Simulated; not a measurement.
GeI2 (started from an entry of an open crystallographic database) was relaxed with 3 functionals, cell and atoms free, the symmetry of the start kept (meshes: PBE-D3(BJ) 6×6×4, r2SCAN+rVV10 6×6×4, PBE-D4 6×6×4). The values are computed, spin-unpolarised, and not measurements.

The r2SCAN+rVV10 result:
```cif
data_structure
_symmetry_space_group_name_H-M 'P-3m1'
_symmetry_Int_Tables_number 164
_cell_length_a 4.2244
_cell_length_b 4.2244
_cell_length_c 6.8833
_cell_angle_alpha 90.000
_cell_angle_beta 90.000
_cell_angle_gamma 120.000
_cell_volume 106.38
loop_
_atom_site_label
_atom_site_type_symbol
_atom_site_symmetry_multiplicity
_atom_site_Wyckoff_symbol
_atom_site_fract_x
_atom_site_fract_y
_atom_site_fract_z
_atom_site_occupancy
Ge1 Ge 1 a 0.00000 0.00000 0.00000 1
I1 I 2 d 0.33333 0.66667 0.25372 1
```

Space group P-3m1 (No. 164), trigonal; conventional cell a = 4.224 Å, c = 6.883 Å, 35.46 Å³ an atom. Ge is surrounded by 6 I at 3.00 Å; I is surrounded by 3 Ge at 3.00 Å.

Problem. Order the functionals by the relaxed volume, smallest first.
A. r2SCAN+rVV10
B. PBE-D3(BJ)
C. PBE-D4

Solution. C (34.95 Å³/atom), B (35.13 Å³/atom), A (35.46 Å³/atom).

Problem. What lattice does PBE-D3(BJ) give?

Solution. a = 4.215 Å, c = 6.850 Å; the volume differs by -0.9 % from r2SCAN+rVV10's. Ge has 6 I at 3.00 Å; I has 3 Ge at 3.00 Å.

Problem. What lattice does PBE-D4 give?

Solution. a = 4.210 Å, c = 6.831 Å; the volume differs by -1.4 % from r2SCAN+rVV10's. Around Ge lie 6 I at 3.00 Å; around I lie 3 Ge at 3.00 Å.

Wall times with 3 atoms in the input: PBE band structure, 4.9 s; PBE-D4 relaxation, 5.2 s; PBE-D3(BJ) relaxation, 5.8 s; r2SCAN+rVV10 relaxation, 26 s. They ran on 2 threads (processor not recorded). Launch command: `dft run input.yaml --threads 2 --pin off --max-ram 2211MiB --backend cpu --events-out ev --progress --plain --runs-dir out`. This isn't a like-for-like benchmark. The program was a development build.
